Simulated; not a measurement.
## KMnF3: from the end of a run back to its start

The cell (10 atoms) is KMnF3 as an experimental structure (space group Pm-3m, primitive cell doubled). Source: COD entry 2102561; the sample's temperature and pressure aren't taken into account, and it need not be the stable phase.

```yaml
crystal:
  lattice:
    - [-4.18690, 0.00000, -4.18690]
    - [0.00000, -4.18690, 0.00000]
    - [-4.18690, 0.00000, 4.18690]
  atoms:
    - { symbol: F, position: [0.75000, 0.00000, 0.75000] }
    - { symbol: F, position: [0.25000, 0.00000, 0.25000] }
    - { symbol: F, position: [0.00000, 0.50000, 0.00000] }
    - { symbol: F, position: [0.50000, 0.50000, 0.50000] }
    - { symbol: F, position: [0.75000, 0.00000, 0.25000] }
    - { symbol: F, position: [0.25000, 0.00000, 0.75000] }
    - { symbol: K, position: [0.00000, 0.50000, 0.50000] }
    - { symbol: K, position: [0.50000, 0.50000, 0.00000] }
    - { symbol: Mn, position: [0.00000, 0.00000, 0.00000] }
    - { symbol: Mn, position: [0.50000, 0.00000, 0.50000] }
```

Site labels below count the atoms in this order, from 1.

Theory: development build ahead of 0.2.0, DFT, PBE+U, PAW, plane waves, scalar-relativistic.

```
Hubbard term (Dudarev form) : U − J = 3.2 eV on Mn d, on Löwdin-orthonormalised all-electron atomic orbitals
Plane-wave cutoff           : 420 eV
k-point mesh                : 3×5×3 (Γ-centred)
Occupations                 : Fermi–Dirac smearing, 0.05 eV
```

Moments by site are taken inside atomic spheres; the rest lies between them.

A static U favours moments and orbital order; the result depends on U and need not be the measured state.

In a plain SCF nothing is tried after convergence. Default search: extra SCF cycles where an unstable direction or a doubtful shell filling shows. With a search on, the program may also reshape the start on open shells.

One run gave this history:

| iteration | Harris–Foulkes energy + 15763 (eV) | largest residual (eV) | M (μB) | absolute moment (μB) |
| --- | --- | --- | --- | --- |
| 1 | 0.7059 | 4.79e+02 | 0.00 | 2.84 |
| 2 | 30.4611 | 1.19e+01 | 0.00 | 9.62 |
| 3 | 32.9876 | 3.81e+00 | 0.00 | 9.71 |
| 4 | 32.5307 | 6.12e-01 | 0.00 | 9.70 |
| 5 | 32.0883 | 2.05e-01 | 0.00 | 9.72 |
| 6 | 31.5286 | 4.83e-02 | 0.00 | 9.74 |
| 7 | 31.5174 | 6.98e-03 | 0.00 | 9.74 |
| 8 | 31.5161 | 9.33e-04 | 0.00 | 9.74 |
| 9 | 31.5162 | 8.44e-05 | 0.00 | 9.74 |
| 10 | 31.5162 | 1.27e-06 | 0.00 | 9.74 |
| 11 | 31.5162 | 6.52e-07 | 0.00 | 9.74 |
| 12 | 31.5162 | 1.45e-07 | 0.00 | 9.74 |
| 13 | 31.5162 | 1.05e-08 | 0.00 | 9.74 |

It ended antiferromagnetic, site moments Mn9 4.19, Mn10 -4.19 μB, total 0.00 μB per cell, a gap of 3.29 eV on the k-mesh.

Task: These set-ups ended in different states. Which one gave the run above?
A. parallel moments, plain SCF [Mn9 4.50, Mn10 4.50 μB]
B. parallel moments scaled by 0.1, plain SCF [Mn9 0.45, Mn10 0.45 μB]
C. opposed moments +-, default search for lower states [Mn9 4.50, Mn10 -4.50 μB]
D. a moment on one site alone, plain SCF [Mn10 4.50 μB]

Result: C. The others ended as follows, with energies against this run: “a moment on one site alone, plain SCF” ferrimagnetic, +370 meV/atom; “parallel moments, plain SCF” ferromagnetic, +5.2 meV/atom; “parallel moments scaled by 0.1, plain SCF” ferromagnetic, +613 meV/atom.

Run times: 4 timed runs behind this (inputs of 10 atoms) took 4 to 7.1 s of wall time each, on 4 threads of Arm Neoverse V1. Launch command: `dft run input.yaml --threads 4 --pin off --max-ram 9216MiB --backend cpu --events-out ev --progress --plain --runs-dir out`. The hosts were shared, so the times are rough.
